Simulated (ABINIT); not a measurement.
**TePt in ABINIT: convergence with pawecutdg**

The system is TePt.

```
Pt Te
1.0
     1.98157    1.14406    6.66103
    -1.98157    1.14406    6.66103
     0.00000   -2.28812    6.66103
Pt Te
2 2
Direct
  0.12634 0.13698 0.12194
  0.85946 0.88660 0.86838
  0.40562 0.39882 0.40234
  0.59421 0.59596 0.59999
```

The cell isn't the ideal one: atoms moved at random, drawn with an rms of 0.05 Å.

* Program: ABINIT 10.8.3 (patched build)
* Task: single point
* Functional: PBE
* Potentials or basis: JTH PAW PBE v2.0
* Cutoff: 435 eV
* k mesh: 5 × 5 × 5
* Occupations: fermi-dirac, width 0.05 eV
* Spin: no spin polarisation

These are the settings of the first run; the series varies pawecutdg, with any setting tied to it.

Hardware: 1 thread of Arm Neoverse V2, on a shared host.

```csv
pawecutdg,"energy less the tightest run, at zero smearing (meV/atom)",largest force (eV/Å),SCF cycles,CPU time (s),peak memory (GiB)
16 Ha,0.19,1.200,21,240,0.2
19.2,0.06,1.199,21,240,0.22
24,0.01,1.203,21,240,0.24
28.8,0.01,1.202,22,250,0.3
35.2,0.01,1.202,22,250,0.3
43.2,0.00,1.201,22,250,0.36
52.8,0.00,1.202,22,250,0.44
```

Against the tightest run, the energy stays within 1 meV/atom from 16 Ha on; the largest force stays within 0.005 eV/Å from 16 Ha on. The tightest run that finished is the yardstick and may itself not be fully converged.

Caveat, for the tightest run too: the k mesh is coarse (spacing up to 0.37 Å⁻¹), so the values aren't converged; the atomic spheres overlap. The run has no spin-orbit coupling, so splittings on Pt, Te are missing.
